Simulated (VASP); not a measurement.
A run of VASP 6.6.1 is set up as follows.

The input INCAR:

```
SYSTEM = TiS
PREC = Accurate
ENCUT = 520
EDIFF = 1E-6
ISMEAR = -1
SIGMA = 0.1
LREAL = .FALSE.
LASPH = .TRUE.
NELM = 150
ALGO = Normal
ISIF = 2
LWAVE = .FALSE.
LCHARG = .TRUE.
LMAXMIX = 4
LDAU = .TRUE.
LDAUTYPE = 2
LDAUL = 2 -1
LDAUU = 6.2 0
LDAUJ = 0 0
LDAUPRINT = 1
GGA = RP
LELF = .TRUE.
LVHAR = .TRUE.
NBANDS = 16
```

File KPOINTS:

```
regular mesh
0
G
  9 9 8
  0 0 0
```

POSCAR

```
TiS
1.0
    3.3312492219      0.0000000000      0.0000000000
   -1.6656246110      2.8849464525      0.0000000000
    0.0000000000      0.0000000000      3.2801577779
Ti S
1 1
Direct
    0.6666666667      0.3333333333      0.0000000000
    0.0000000000      0.0000000000      0.5000000000
```

Potentials or basis: VASP PAW PBE potentials, release 64 (Ti_sv, S).

The run is started by

```console
$ cat potpaw_PBE.64/Ti_sv/POTCAR potpaw_PBE.64/S/POTCAR > POTCAR
$ mpirun -np 1 vasp_std > vasp.out
```

Task: Predict the band gap on the k mesh.

Result: None (metal or under the smearing width).

Task: What does it give for the pressure?

Result: 4.8 GPa.

Stress tensor (GPa, compression positive):
```
4.55 0.00 0.00
0.00 4.55 0.00
0.00 0.00 5.20
```

Caveat: the PAW data sets were made with another functional, which shifts forces and pressure a little; U without spin polarisation on a metal has little footing.

Cost: the RPBE+U single point behind this (2 atoms in its input) needed 14 s on one MPI rank of Intel Xeon 6975P-C (Granite Rapids). The host was shared, so the time is rough.
